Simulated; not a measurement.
A plane-wave DFT run (scalar-relativistic PAW potentials unless the input names others): input and command.

```yaml
crystal:
  lattice:
    - [3.4836198913, 0.0, 0.0]
    - [-1.7418099457, 3.016903323, 0.0]
    - [0.0, 0.0, 5.2604136]
  atoms:
    - { symbol: Pb, position: [0.3333333333, 0.6666666667, 0.2607334526] }
    - { symbol: Pb, position: [0.6666666667, 0.3333333333, 0.7392665474] }
basis:
  ecutwfc: 420
kpoints:
  mp_grid: { grid: [12, 12, 8] }
hamiltonian:
  xc: pbe
scf:
  occupations: { method: fixed }
  max_iter: 75
output:
  forces: true
  eigenvalues: true
  stress: true
```

```bash
dft run input.yaml --threads 1 --pin off --max-ram 1331MiB --backend cpu --events-out ev --progress --plain --runs-dir out
```

Abridged log:
```
Basis set: ecut = 420 eV, 1103 PW (Γ), exchange–correlation on 48×48×72 points (8 copies of the dense FFT grid, shifted against one another)
Bands: 18, of which v1, the nominal top of the filled ones, is band 14 counted from 1 (13 counted from 0)
Symmetry: 12 space group operations
k-points: 131 of 1152
SCF iter   1: F=—  HF=-23811.081607 eV  |F-HF|=—  |Δ(HF+E_count)|=         —  Δρ=3.40e-3  dr2=8.63e-3  ethr=1.77e-3  ⟨swp⟩=4.6  Hψ=9463  notcnv=0  defer=213
SCF iter   2: F=—  HF=-23811.078311 eV  |F-HF|=—  |Δ(HF+E_count)|=   3.30e-3  Δρ=2.37e-3  dr2=3.11e-3  ethr=3.08e-5  ⟨swp⟩=3.0  Hψ=5354  notcnv=0  defer=263
SCF iter   3: F=—  HF=-23811.077994 eV  |F-HF|=—  |Δ(HF+E_count)|=   3.17e-4  Δρ=4.60e-4  dr2=1.56e-4  ethr=1.11e-5  ⟨swp⟩=2.2  Hψ=2858  notcnv=0  defer=259
SCF iter   4: F=—  HF=-23811.077962 eV  |F-HF|=—  |Δ(HF+E_count)|=   3.25e-5  Δρ=1.93e-4  dr2=1.42e-5  ethr=5.58e-7  ⟨swp⟩=2.6  Hψ=4293  notcnv=0  defer=241
SCF iter   5: F=—  HF=-23811.077964 eV  |F-HF|=—  |Δ(HF+E_count)|=   1.88e-6  Δρ=2.30e-5  dr2=3.27e-7  ethr=5.08e-8  ⟨swp⟩=2.0  Hψ=4108  notcnv=0  defer=191
SCF iter   6: F=-23811.077964 eV  HF=-23811.077964 eV  |F-HF|=4.11e-8  |Δ(HF+E_count)|=   1.63e-7  Δρ=1.20e-5  dr2=7.08e-8  ethr=3.57e-10  ⟨swp⟩=8.1  Hψ=12790  notcnv=0
SCF 1 converged in 6 iterations: F = -23811.077964 eV  dr2 = 7.08e-8
SCF converged after 6 iterations
Free energy (F): -23811.077964 eV
Harris-Foulkes:  -23811.077964 eV  (|F-HF|=4.11e-8)
Internal energy: -23811.077964 eV  (E = F + TS)
E sigma→0 (E₀):  -23811.077964 eV
Fermi energy:    17.858713 eV
--- Forces (eV/Å), atoms counted from 1 ---
  atom   1  Pb     0.00000000     0.00000000    -0.21758884
  atom   2  Pb     0.00000000     0.00000000     0.21758884
--- Stress (GPa, compression-positive) ---
       14.556883       0.000000       0.000000
        0.000000      14.556883       0.000000
        0.000000       0.000000      14.842928
  P = ⅓ Tr σ = 14.6522 GPa (146.522 kbar)
```

Problem. Find the fault.

Solution. The fault is fixed occupations on a metal: they fill the same number of bands at every k-point, while the true filling differs from point to point (scf.occupations: {"method": "gaussian", "width": 0.1} → {"method": "fixed"}, the first being the value of the sound run). Setting it back cures it. The log, from which this was withheld above, says: «WARN: a fill by count may have filled part of one level: at k-index 0 the highest filled band, 17.560454 eV, and the lowest empty band, 17.560454 eV, stand 3.553e-15 eV apart, within the solve's uncertainty, 3.162e-4 eV. If they are one level, whatever splits it, however little, can move the result. A smearing (`scf.occupations.method` with a `width`) well over the split that the run's distortions make …» The run converged all the same, with an energy at zero smearing 723 meV/atom above the reference's, pressure 14.65 GPa, largest force 0.218 eV/Å, no gap on the mesh, so convergence alone doesn't show that an input is right. A reference run from the same start on usual settings converged with pressure 8.64 GPa, largest force 0.516 eV/Å, no gap on the mesh.

Of two timed runs behind this (inputs of 2 atoms), the shorter took 14 s of wall time and the longer 15 s, on one thread (processor not recorded). Of these: PBE single point, 14 s. The program was a development build.
